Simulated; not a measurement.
**TaO2F: where the heat goes in a short trajectory**

Theory: DFT PBE, scalar-relativistic, plane waves, PAW. Cutoff 420 eV, shifted (0.5, 0.5, 0.5 steps) 2×2×2 k-points, Fermi–Dirac smearing of 0.1 eV. The mesh is coarse. Spin–orbit coupling is left out, which can shift energies with elements as heavy as these. No spin polarisation.

16 atoms start on the lattice sites below (V = 258.5 Å³, 1.04 times the source cell's; static pressure -7.07 GPa, largest force component 0.00 eV/Å) with velocities drawn for 1200 K; constant energy, at which the real crystal may have melted, fixed cell, 47 steps of 4 fs.

```
CELL_PARAMETERS angstrom
3.94022 3.94022 -4.16317
-3.94022 3.94022 4.16317
3.94022 -3.94022 4.16317
ATOMIC_POSITIONS crystal
Ta 0.00000 0.00000 0.00000
Ta 0.00000 0.50000 0.50000
Ta 0.50000 0.50000 0.00000
Ta 0.50000 0.00000 0.50000
O 0.25000 0.25000 0.00000
O 0.25000 0.75000 0.50000
O 0.75000 0.75000 0.00000
O 0.75000 0.25000 0.50000
O 0.25000 0.00000 0.25000
O 0.25000 0.50000 0.75000
O 0.75000 0.50000 0.25000
O 0.75000 0.00000 0.75000
F 0.00000 0.25000 0.25000
F 0.00000 0.75000 0.75000
F 0.50000 0.75000 0.25000
F 0.50000 0.25000 0.75000
```

| t (fs) | T (K) | kinetic energy (meV/atom) | potential energy over the first frame (meV/atom) | P with the kinetic part (GPa) |
| --- | --- | --- | --- | --- |
| 0.0 | 1200 | 145.4 | 0.0 | -6.04 |
| 12.0 | 750 | 90.9 | 56.3 | -4.99 |
| 24.0 | 578 | 70.0 | 76.5 | -5.12 |
| 36.0 | 570 | 69.1 | 77.4 | -3.36 |
| 48.0 | 574 | 69.6 | 76.8 | -5.27 |
| 60.0 | 570 | 69.0 | 77.9 | -7.49 |
| 72.0 | 820 | 99.3 | 45.8 | -5.88 |
| 84.0 | 540 | 65.4 | 82.0 | -2.02 |
| 96.0 | 773 | 93.7 | 51.8 | -7.06 |
| 108.0 | 558 | 67.6 | 79.5 | -7.14 |
| 120.0 | 613 | 74.2 | 72.1 | -5.59 |
| 132.0 | 784 | 95.0 | 50.7 | -4.21 |
| 144.0 | 714 | 86.5 | 60.8 | -2.95 |
| 156.0 | 648 | 78.5 | 67.4 | -4.81 |
| 168.0 | 504 | 61.1 | 85.2 | -6.41 |
| 180.0 | 641 | 77.7 | 69.2 | -3.64 |

T counts 3N − 3 degrees of freedom. Means over every step of the second half, not only the rows shown: T = 658 K, kinetic energy 79.7 meV/atom, potential energy 66.5 meV/atom, P = -5.01 GPa.

Task: Does the potential energy follow equipartition for harmonic vibrations?

Result: In a harmonic crystal each vibration holds as much potential as kinetic energy on average, here 79.7 meV/atom. The run has 66.5, a ratio of 0.83. That is near one, as for a crystal vibrating about its sites. At constant energy a start from the lattice sites hands about half of the kinetic energy to the potential, so T should settle near 600 K. The time step adds a little: a Verlet scheme lowers a mode's mean kinetic energy against its potential energy by the factor 1 − (ωΔt)²/4. So short a run gives a rough mean.

Task: Split the rise of pressure into the kinetic part and the rest. Can a thermal Grüneisen parameter be estimated?

Result: The program counts the kinetic part as N k_B T/V = 0.56 GPa. The pressure lies 2.05 GPa over the static one in all, so the forces add 1.49 GPa. For a harmonic mode with ω ∝ V^(−γ) and an amplitude that scales with the cell, the forces add (2γ − 2/3)U/V, which needs no equipartition; when U equals the kinetic energy K, this and the kinetic part 2K/(3V) sum to the Mie–Grüneisen γE_th/V. With U = N × 66.5 meV, γ = 1/3 + V ΔP_forces/(2U) = 1.46, for harmonic vibrations a mean over the modes weighted by their potential energy, for uniform scaling of the cell (in a layered or otherwise anisotropic crystal this differs from γ under hydrostatic pressure). Most solids fall between 1 and 3, and tetrahedral, framework and layered ones often lower; anharmonic motion and pressure swings in a cell of 16 atoms make this value uncertain by tenths or more. The mean pressure differs by 1.4 GPa between the two halves of this window, worth 1.1 in γ, so slow motion isn't averaged out and the value is a rough guess.

Wall-clock times with 16 atoms in the input: PBE single point, 2.7 s; PBE dynamics run, 1.8 min. They ran on 4 threads (processor not recorded). Launch command: `dft run input.yaml --threads 4 --pin off --max-ram 5120MiB --backend cpu --events-out ev --progress --plain --runs-dir out`. This isn't a like-for-like benchmark. The program was a development build.
